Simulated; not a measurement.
## MoP: one input, then a changed one

The cell is COD entry 1539074, as deposited and not checked against the literature; nothing was relaxed. The listed cell was then made from it by scaling, straining or moving an atom.

First run: DFT, PBE, all-electron LAPW, scalar-relativistic.

Command: `dft run input.yaml --threads 1 --pin off --max-ram 2048MiB --backend cpu --events-out ev --progress --plain --runs-dir out` The run took 74 s on 1 thread of Arm Neoverse V1, with other jobs on the host, peak memory 0.59 GiB.

```yaml
crystal:
  lattice:
    - [3.2070049172, 0.0, 0.0]
    - [-1.6035024587, 2.7773477284, 0.0]
    - [0.0, 0.0, 3.22291]
  atoms:
    - { symbol: Mo, position: [0.0, 0.0, 0.0] }
    - { symbol: P, position: [0.3333333333, 0.6666666667, 0.5] }
kpoints:
  mp_grid: { grid: [15, 15, 13] }
scf:
  occupations: { method: fermi_dirac, width: 0.08 }
hamiltonian:
  xc: pbe
  pseudopotentials: { kind: all_electron, lapw: { basis_error: 0.00025 } }
output:
  forces: true
  stress: true
  eigenvalues: true
```

Result: converged; pressure 2.21 GPa; 7 SCF iterations.

Spin polarisation is left out, and whether a magnetic state lies lower isn't shown here.

The input is then changed:

```diff
@@ -8,5 +8,5 @@
     - { symbol: P, position: [0.3333333333, 0.6666666667, 0.5] }
 kpoints:
-  mp_grid: { grid: [15, 15, 13] }
+  mp_grid: { grid: [8, 8, 6] }
 scf:
   occupations: { method: fermi_dirac, width: 0.08 }
```

Q: What does the second run give?

A: It converged; energy at zero smearing -8.4 meV/atom from the first run; pressure 2.09 GPa; 7 SCF iterations.

The results part of its log:

```
SCF 1 converged in 7 iterations: F = -119488.202224 eV  dr2 = 1.44e-8
SCF converged after 7 iterations
Free energy (F): -119488.202224 eV
Harris-Foulkes:  -119488.202224 eV  (|F-HF|=3.25e-8)
Internal energy: -119488.188772 eV  (E = F + TS)
E sigma→0 (E₀):  -119488.195498 eV
Entropy (-TS):   -0.013453 eV (-6.726 meV/atom)
Fermi energy:    19.349186 eV
--- Per-component energies (eV) ---
  E_band       = -5052.426122
  E_kinetic    = 123521.626721
  E_xc         = -4005.513691
  E_electrostatic = -239004.301802  (all electrons and nuclei)
  E_smearing   = -0.013453  (= −TS)
  E_closure    = 0.000000  (closes the sum)
  E_atoms      = -119470.547489  (free atoms, spherical and without spin; not in F)
  Σ components = -119488.202224   (vs F -119488.202224, Δ=0.00e0)
  Basis errors (estimates in eV, not in F): energy 9.2e-5 per atom: plane waves 8.0e-5 (4.4e-5 summed), levels above the bands 5.4e-33, relativity 1.1e-8, radial functions 1.2e-5, core shells 2.4e-7; eigenvalues (radial functions only) 4.2e-7; not estimated: angular momenta, meshes, grids; target (lapw.basis_error) 2.5e-4; muffin-tin radii P 1.107 Å, Mo 1.347 Å
--- Forces (eV/Å), atoms counted from 1 ---
  atom   1  Mo    -0.00000000     0.00000000     0.00000000
  atom   2  P      0.00000000     0.00000000     0.00000000
  max |Σ_I F_I| component: 7.29e-17 eV/Å
--- Stress (GPa, compression-positive) ---
        3.328777      -0.000000       0.000000
       -0.000000       3.328777       0.000000
        0.000000       0.000000      -0.384865
  P = ⅓ Tr σ = 2.0909 GPa (20.909 kbar)
--- Band table (eV; the first three rows and the last of 40) ---
  k-point 0: bands = ["-356.7597", "-356.7242", "-356.7242", "-198.6453", "-198.6118", "-198.6118", "-198.5989", "-198.5989", "-149.7137", "-100.2001", "-100.2001", "-100.1866", "-41.9798", "-16.1363", "-15.9106", "-15.9106", "5.2920", "15.0425", "16.0172", "16.0172", "18.3416", "19.4862", "19.4862", "23.3518", "23.3518", "24.8910"]
  k-point 1: bands = ["-356.7597", "-356.7242", "-356.7242", "-198.6453", "-198.6118", "-198.6118", "-198.5989", "-198.5989", "-149.7137", "-100.2001", "-100.2001", "-100.1866", "-41.9753", "-16.2054", "-15.9048", "-15.9048", "5.7231", "14.3805", "16.2125", "16.2125", "18.3989", "18.6349", "18.6349", "23.7601", "23.7601", "25.2454"]
  k-point 2: bands = ["-356.7597", "-356.7242", "-356.7242", "-198.6453", "-198.6118", "-198.6118", "-198.5989", "-198.5989", "-149.7137", "-100.2001", "-100.2001", "-100.1866", "-41.9662", "-16.3409", "-15.8932", "-15.8932", "6.8240", "12.5790", "16.5865", "16.5865", "17.6713", "17.6713", "19.4464", "22.9096", "22.9096", "26.1139"]
  k-point 39: bands = ["-356.7597", "-356.7242", "-356.7242", "-198.6453", "-198.6118", "-198.6118", "-198.5989", "-198.5989", "-149.7137", "-100.2001", "-100.2001", "-100.1866", "-41.9247", "-16.3190", "-16.1636", "-16.0698", "8.3606", "12.5218", "13.5174", "15.8495", "17.8314", "20.8033", "22.5262", "22.6999", "23.5939", "24.7366"]
```
